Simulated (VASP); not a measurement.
# LaH2 (Fm-3m) in VASP: equation of state, part 2 of 2

VASP 6.6.1. The steps go on from the part before.

## 3. Equation of state, PBE, 14.56 Å³/atom (volume scaled by 0.96)

INCAR

```
SYSTEM = LaH2
PREC = Accurate
ENCUT = 520
EDIFF = 1E-7
ISMEAR = -1
SIGMA = 0.05
LREAL = .False.
LASPH = .True.
NELM = 80
ALGO = Normal
ISIF = 2
LWAVE = .False.
LCHARG = .False.
GGA = PE
NBANDS = 14
```

KPOINTS

```
Automatic mesh
0
Gamma
  8 8 8
  0 0 0
```

POSCAR

```
LaH2
1.0
    0.0000000000      2.7952047650      2.7952047650
    2.7952047650      0.0000000000      2.7952047650
    2.7952047650      2.7952047650      0.0000000000
La H
1 2
Direct
    0.0000000000      0.0000000000      0.0000000000
    0.7500000000      0.7500000000      0.7500000000
    0.2500000000      0.2500000000      0.2500000000
```

Potentials or basis: VASP PAW PBE potentials, release 64 (La, H).

On the command line:

```bash
cat potpaw_PBE.64/La/POTCAR potpaw_PBE.64/H/POTCAR > POTCAR
mpirun -np 1 vasp_std > vasp.out
```

OUTCAR:

```text
SYSTEM = LaH2
   PREC = Accurate
   ENCUT = 520
   EDIFF = 1E-7
   ISMEAR = -1
   LREAL = .False.
   LASPH = .True.
   NELM = 80
   ISIF = 2
   GGA = PE

 ion  position               nearest neighbor table
   1  0.000  0.000  0.000-
   2  0.750  0.750  0.750-
   3  0.250  0.250  0.250-

  LATTYP: Found a face centered cubic cell.
 ALAT       =     5.5904095300

  Lattice vectors:

 A1 = (   0.0000000000,   2.7952047650,   2.7952047650)
 A2 = (   2.7952047650,   0.0000000000,   2.7952047650)
 A3 = (   2.7952047650,   2.7952047650,   0.0000000000)

Analysis of symmetry for initial positions (statically):
=====================================================================
 Subroutine PRICEL returns:
 Original cell was already a primitive cell.

 Routine SETGRP: Setting up the symmetry group for a
 face centered cubic supercell.

 Subroutine GETGRP returns: Found 48 space group operations
 (whereof 48 operations were pure point group operations)
 out of a pool of 48 trial point group operations.

[... 181 lines left out ...]
      4      -9.2662      2.00000
      5       0.3616      2.00000
      6       4.3547      2.00000
      7       7.7762      0.00000
      8       7.7762      0.00000
      9       7.7762      0.00000
     10       8.6140      0.00000
     11       8.6140      0.00000
     12       8.6140      0.00000
     13       9.1130      0.00000
     14       9.1130      0.00000
[... 462 lines left out ...]
      1     -25.8693      2.00000
      2      -9.9771      2.00000
      3      -9.9771      2.00000
      4      -9.6155      2.00000
      5       2.9730      2.00000
      6       2.9730      2.00000
      7       6.0973      1.99999
      8       8.0035      0.00000
      9       8.6720      0.00000
     10       8.6720      0.00000
     11       8.9296      0.00000
     12       8.9867      0.00000
     13       9.0221      0.00000
     14       9.0221      0.00000

------------------------ aborting loop because EDIFF is reached ----------------------------------------

  FORCE on cell =-STRESS in cart. coord.  units (eV):
  Direction    XX          YY          ZZ          XY          YZ          ZX
  --------------------------------------------------------------------------------------
  -------------------------------------------------------------------------------------
  Total        0.6407683      0.6407683      0.6407683      0.0000000      0.0000000      0.0000000
  in kB       23.5039435     23.5039435     23.5039435      0.0000000      0.0000000      0.0000000
  external PRESSURE =      23.5039435 kB  Pullay stress =       0.0000000 kB

 VOLUME and BASIS-vectors are now :
 -----------------------------------------------------------------------------
  energy-cutoff  :      520.00
  volume of cell :       43.68
      direct lattice vectors                 reciprocal lattice vectors
     0.000000000  2.795204765  2.795204765    -0.178877772  0.178877772  0.178877772
     2.795204765  0.000000000  2.795204765     0.178877772 -0.178877772  0.178877772
     2.795204765  2.795204765  0.000000000     0.178877772  0.178877772 -0.178877772

 POSITION                                       TOTAL-FORCE (eV/Angst)
 -----------------------------------------------------------------------------------
      0.00000      0.00000      0.00000        -0.000000     -0.000000      0.000000
      4.19281      4.19281      4.19281         0.000000      0.000000      0.000000
      1.39760      1.39760      1.39760        -0.000000     -0.000000     -0.000000
 -----------------------------------------------------------------------------------
    total drift:                                0.000000     -0.000000     -0.000000

  FREE ENERGIE OF THE ION-ELECTRON SYSTEM (eV)
  ---------------------------------------------------
  free  energy   TOTEN  =       -13.5484073193 eV

  energy  without entropy=      -13.5372506535  energy(sigma->0) =      -13.54282899
```

Wall time 33 s (1 thread of Intel Xeon Platinum 8488C (Sapphire Rapids), shared host); peak memory 0.18 GiB.

What came out:

* Free energy: -13.5484 eV
* Pressure: 2.4 GPa
* Band gap on the k mesh: none (metal or under the smearing width)

## 4. Equation of state, PBE, 14.86 Å³/atom (volume scaled by 0.98)

INCAR

```
PREC = Accurate
ENCUT = 520
EDIFF = 1E-7
ISMEAR = -1
SIGMA = 0.05
LREAL = False
LASPH = True
NELM = 100
ALGO = Normal
ISIF = 2
LWAVE = False
LCHARG = False
GGA = PE
NBANDS = 14
```

KPOINTS

```
regular mesh
0
Gamma
  8 8 8
```

POSCAR

```
LaH2
1.0
    0.0000000000      2.8144826485      2.8144826485
    2.8144826485      0.0000000000      2.8144826485
    2.8144826485      2.8144826485      0.0000000000
La H
1 2
Direct
    0.0000000000      0.0000000000      0.0000000000
    0.7500000000      0.7500000000      0.7500000000
    0.2500000000      0.2500000000      0.2500000000
```

On the command line:

```bash
cat potpaw_PBE.64/La/POTCAR potpaw_PBE.64/H/POTCAR > POTCAR
mpirun -np 1 vasp_std > vasp.out
```

It took 24 s on 1 thread of Intel Xeon Platinum 8488C (Sapphire Rapids), shared host; peak memory 0.18 GiB.

Results (log left out):

* Free energy: -13.5582 eV
* Pressure: 0.9 GPa
* Band gap on the k mesh: none (metal or under the smearing width)

## 5. Equation of state, PBE, 15.47 Å³/atom (volume scaled by 1.02)

INCAR

```
PREC     = Accurate       # precision mode
ENCUT    = 520            # plane-wave cutoff, eV
EDIFF    = 1E-7           # SCF threshold, eV
ISMEAR   = -1             # smearing method
SIGMA    = 0.05           # smearing width, eV
LREAL    = F              # projectors in reciprocal space
LASPH    = T              # aspherical terms in the spheres
NELM     = 100            # most SCF steps
ALGO     = Normal         # electronic algorithm
ISIF     = 2              # what is computed and relaxed
LWAVE    = F              # write WAVECAR
LCHARG   = F              # write CHGCAR
GGA      = PE             # functional
NBANDS   = 14             # bands
```

KPOINTS

```
Automatic mesh
0
Gamma
  8 8 8
```

POSCAR

```
LaH2
1.0
    0.0000000000      2.8522654475      2.8522654475
    2.8522654475      0.0000000000      2.8522654475
    2.8522654475      2.8522654475      0.0000000000
La H
1 2
Direct
    0.0000000000      0.0000000000      0.0000000000
    0.7500000000      0.7500000000      0.7500000000
    0.2500000000      0.2500000000      0.2500000000
```

On the command line:

```bash
cat potpaw_PBE.64/La/POTCAR potpaw_PBE.64/H/POTCAR > POTCAR
mpirun -np 1 vasp_std > vasp.out
```

It took 26 s on 1 thread of Intel Xeon Platinum 8488C (Sapphire Rapids), shared host; peak memory 0.18 GiB.

The run converged. Its results:

- Free energy: -13.5554 eV
- Pressure: -1.5 GPa
- Band gap on the k mesh: none (metal or under the smearing width)

## 6. Equation of state, PBE, 15.77 Å³/atom (volume scaled by 1.04)

INCAR

```
PREC = Accurate
ENCUT = 520
EDIFF = 1E-7
ISMEAR = -1
SIGMA = 0.05
LREAL = False
LASPH = True
NELM = 100
ALGO = Normal
ISIF = 2
LWAVE = False
LCHARG = False
GGA = PE
NBANDS = 14
```

KPOINTS is that of step 5.

POSCAR

```
LaH2
1.0
    0.0000000000      2.8707871707      2.8707871707
    2.8707871707      0.0000000000      2.8707871707
    2.8707871707      2.8707871707      0.0000000000
La H
1 2
Direct
    0.0000000000      0.0000000000      0.0000000000
    0.7500000000      0.7500000000      0.7500000000
    0.2500000000      0.2500000000      0.2500000000
```

Potentials or basis: VASP PAW PBE potentials, release 64 (La, H).

On the command line:

```bash
cat potpaw_PBE.64/La/POTCAR potpaw_PBE.64/H/POTCAR > POTCAR
mpirun -np 1 vasp_std > vasp.out
```

Run time: 25 s. Hardware: 1 thread of Intel Xeon Platinum 8488C (Sapphire Rapids), shared host; peak memory 0.18 GiB.

Results (log left out):

```
Free energy            : -13.5442 eV
Pressure               : -2.6 GPa
Band gap on the k mesh : none (metal or under the smearing width)
```

## 7. Equation of state, PBE, 16.08 Å³/atom (volume scaled by 1.06)

INCAR

```
  PREC = Accurate
  ENCUT = 520
  EDIFF = 1E-7
  ISMEAR = -1
  SIGMA = 0.05
  LREAL = F
  LASPH = T
  NELM = 60
  ALGO = Normal
  ISIF = 2
  LWAVE = F
  LCHARG = F
  GGA = PE
  NBANDS = 14
```

KPOINTS

```
regular mesh
0
Gamma
  8 8 8
```

POSCAR

```
LaH2
1.0
    0.0000000000      2.8890729323      2.8890729323
    2.8890729323      0.0000000000      2.8890729323
    2.8890729323      2.8890729323      0.0000000000
La H
1 2
Direct
    0.0000000000      0.0000000000      0.0000000000
    0.7500000000      0.7500000000      0.7500000000
    0.2500000000      0.2500000000      0.2500000000
```

On the command line:

```bash
cat potpaw_PBE.64/La/POTCAR potpaw_PBE.64/H/POTCAR > POTCAR
mpirun -np 1 vasp_std > vasp.out
```

Run time: 32 s. Hardware: 1 thread of Intel Xeon Platinum 8488C (Sapphire Rapids), shared host; peak memory 0.18 GiB.

It converged, with:

```yaml
Free_energy: -13.5272 eV
Pressure: -3.6 GPa
Band_gap_on_the_k_mesh: none (metal or under the smearing width)
```

## 8. Equation of state, PBE

No new run: the results of the series are fitted here.

What came out:

```yaml
Equilibrium_volume: 15.10 Å³/atom
Bulk_modulus: 62 GPa
Pressure_derivative_of_the_bulk_modulus: 3.7
```

Energy against volume, from the lowest point:
```csv
volume (Å³/atom),energy (meV/atom)
14.256,10.03
14.560,3.97
14.863,0.70
15.166,0.00
15.470,1.63
15.773,5.37
16.076,11.03
```

The run has no spin-orbit coupling, so splittings on La are missing.
